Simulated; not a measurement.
Relax this structure to zero stress and force, keeping its symmetry:

```cif
data_structure
_symmetry_space_group_name_H-M 'F-43m'
_symmetry_Int_Tables_number 216
_cell_length_a 6.6839
_cell_length_b 6.6839
_cell_length_c 6.6839
_cell_angle_alpha 90.000
_cell_angle_beta 90.000
_cell_angle_gamma 90.000
_cell_volume 298.60
loop_
_atom_site_label
_atom_site_type_symbol
_atom_site_symmetry_multiplicity
_atom_site_Wyckoff_symbol
_atom_site_fract_x
_atom_site_fract_y
_atom_site_fract_z
_atom_site_occupancy
Hf1 Hf 4 b 0.50000 0.00000 0.00000 1
Ni1 Ni 16 e 0.37599 0.12401 0.37599 1
Ni2 Ni 4 d 0.25000 0.25000 0.75000 1
```

Theory: DFT PBE, scalar-relativistic, plane waves, PAW.

Plane waves to 420 eV, a k mesh through Γ of 10×10×10 on the computed 6-atom cell and Gaussian smearing (0.10 eV); collinear spin from starting moments 0 -0.17 -0.17 -0.24 -0.17 -0.17 μB.

Q: What does it relax to?

A: The volume stays the same within 0.01 Å³/atom to 12.45 Å³/atom, and the energy changes by under 0.1 meV/atom. The cell ends with a moment of -0.52 μB (only this magnetic start was tried). Final structure:
```xyz
6
Lattice="0.0000 3.3424 3.3424 3.3424 0.0000 3.3424 3.3424 3.3424 0.0000" Properties=species:S:1:pos:R:3 pbc="T T T"
Hf    3.3424    3.3424    3.3424
Ni    5.8554    5.8554    5.8554
Ni    5.8554    4.1717    4.1717
Ni    1.6712    1.6712    1.6712
Ni    4.1717    5.8554    4.1717
Ni    4.1717    4.1717    5.8554
```

Course of the relaxation (steps run on the plane waves of an earlier cell, and the basis is chosen afresh near the end, so energy and pressure can step there; trial steps that raised the energy were taken back; energies are free energies):

| step | largest force component (eV/Å) | P (GPa) | V (Å³/atom) |
| --- | --- | --- | --- |
| 1 | 0.013 | 0.07 | 12.44 |
| 2 | 0.008 | 0.02 | 12.45 |
| 3 | 0.000 | 0.00 | 12.45 |
| 4 | 0.000 | 0.00 | 12.45 |

Spin-orbit coupling is left out, which matters for the bands of heavy elements.

Cost: 1 run of about 7.1 core-minutes, on Arm Neoverse V1 (shared hosts).